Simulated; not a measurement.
## Will In and Ga mix in InP?

All numbers below come from DFT PBEsol, scalar-relativistic, plane waves, PAW. Run with 420 eV cutoff, 6×6×6 k-mesh, Gaussian smearing of 0.01 eV, no spin polarisation.

Reference structure (relaxed):

```
CELL_PARAMETERS angstrom
5.87852 0.00000 0.00000
0.00000 -5.87852 0.00000
0.00000 0.00000 -5.87852
ATOMIC_POSITIONS crystal
In 0.00000 0.00000 0.00000
In 0.50000 0.50000 0.00000
In 0.50000 0.00000 0.50000
In 0.00000 0.50000 0.50000
P 0.25000 0.25000 0.25000
P 0.75000 0.75000 0.25000
P 0.75000 0.25000 0.75000
P 0.25000 0.75000 0.75000
```

Ga takes some of the 4 In sites (atoms counted from 1 above); cell and atoms relax within the symmetry of each ordered start. Mixing energies are taken at zero smearing, per mixed site, over the two end members in this structure (F-43m (216); 25.39 and 20.11 Å³/atom), which needn't be the usual structure of either.

The lowest cell of each fraction:

```json
{"x(Ga)": "0.250", "sites with Ga": "4", "ΔH (meV/site)": "31.8"}
{"x(Ga)": "0.500", "sites with Ga": "1 3", "ΔH (meV/site)": "48.3"}
{"x(Ga)": "0.750", "sites with Ga": "1 2 4", "ΔH (meV/site)": "41.7"}
```

Problem. Read these as a regular solution, ΔH = Ω x(1 − x). What Ω does each fraction give, and does one Ω describe them?

Solution.
| x(Ga) | x(1 − x) | Ω (meV) | ideal entropy (k_B/site) |
| --- | --- | --- | --- |
| 0.250 | 0.1875 | 170 | 0.562 |
| 0.500 | 0.2500 | 193 | 0.693 |
| 0.750 | 0.1875 | 222 | 0.562 |

A least-squares fit gives Ω = 195 meV. The values spread by 53 meV, so the parabola is a rough summary: ordered cells differ in their arrangement as well as their fraction, and the curve can be lopsided.

Problem. What does that say about mixing at finite temperature?

Solution. Ω > 0 means a miscibility gap at low temperature. With ideal entropy the free energy Ωx(1 − x) + k_BT[x ln x + (1 − x) ln(1 − x)] loses its double well at T_c = Ω/2k_B = 1130 K. At 1000 K the spinodal, x(1 − x) = k_BT/2Ω, lies at x = 0.33 and 0.67. The end members differ by 7.5 % in mean lattice spacing, so strain energy is a likely large part of Ω. The estimate takes small ordered cells for a random alloy and leaves out vibrations, short-range order, melting and other structures, so it gives a scale, not a phase diagram.

Problem. The gaps are 0.57 eV at x = 0, 1.45 eV at x = 1 and 0.76 eV at 0.250, 0.89 eV at 0.500, 1.16 eV at 0.750. What bowing parameter b in E_g = (1 − x)E_0 + xE_1 − b x(1 − x) follows?

Solution. b = 0.15 eV at x = 0.250, b = 0.47 eV at x = 0.500, b = 0.36 eV at x = 0.750. One b doesn't fit: b itself varies with x where the atoms that mix differ much, the ordering differs from cell to cell, and the band edges can pass to another valley along the series. Gaps are Kohn–Sham gaps over the whole zone.

Cost: 5 runs of about 7.3 core-minutes in all, on Arm Neoverse V1 (shared hosts).